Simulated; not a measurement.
## Band alignment of van der Waals layers

Plane-wave DFT, PBE (D3 dispersion in the geometry where needed), scalar-relativistic PAW potentials, cutoff 420 eV, no spin-orbit coupling; no spin polarisation. Each layer was relaxed alone in vacuum; layers built from a prototype may never have been made or may have a lower form. Levels count down from the vacuum level.

```tsv
layer	valence top (eV)	conduction bottom (eV)
InSe (P-6m2 as a slab)	5.99	4.36
NiO₂ (P-3m1 as a slab)	8.11	6.79
ZrS₃ (P2_1/m as a slab)	5.95	4.87
PtSe₂ (P-3m1 as a slab)	5.65	4.29
```

Line the vacuum levels up. What type is each pair, where do electrons and holes collect, and what gap is left across the pair?

```tsv
pair	type	electrons	holes	highest valence top to lowest conduction bottom (eV)
InSe / NiO₂	III (broken)	NiO₂	InSe	-0.80
InSe / ZrS₃	I (straddling), close call	ZrS₃	ZrS₃	1.08
InSe / PtSe₂	II (staggered), close call	InSe	PtSe₂	1.29
NiO₂ / ZrS₃	III (broken)	NiO₂	ZrS₃	-0.84
NiO₂ / PtSe₂	III (broken)	NiO₂	PtSe₂	-1.14
ZrS₃ / PtSe₂	II (staggered)	ZrS₃	PtSe₂	0.78
```

Electrons fall to the conduction band that lies deepest under vacuum, holes rise to the shallowest valence band. Type II parts the carriers (detectors, tunnel transistors once the gap left is small), type I gathers them (emitters), and in type III charge moves over until a dipole builds up, so the rule fails there. It holds best for weak coupling; no stack was computed, and quasiparticle corrections widen the gap of a free layer by about 1 eV or more. That can turn type III into II. A close call has an offset or a gap across the pair under 0.1 eV in size, or puts a carrier in the layer whose edges move out most (as a rule the one with the wider gap) by a margin that the corrections can undo; such pairs can change type.

Spin-orbit coupling, left out, can lift the valence top by a tenth of an eV or more in selenides, tellurides and layers of other heavy elements.

Cost: about 6.8 core-minutes for the runs cited, on Intel Xeon 6975P-C (Granite Rapids), Arm Neoverse V2 (shared hosts).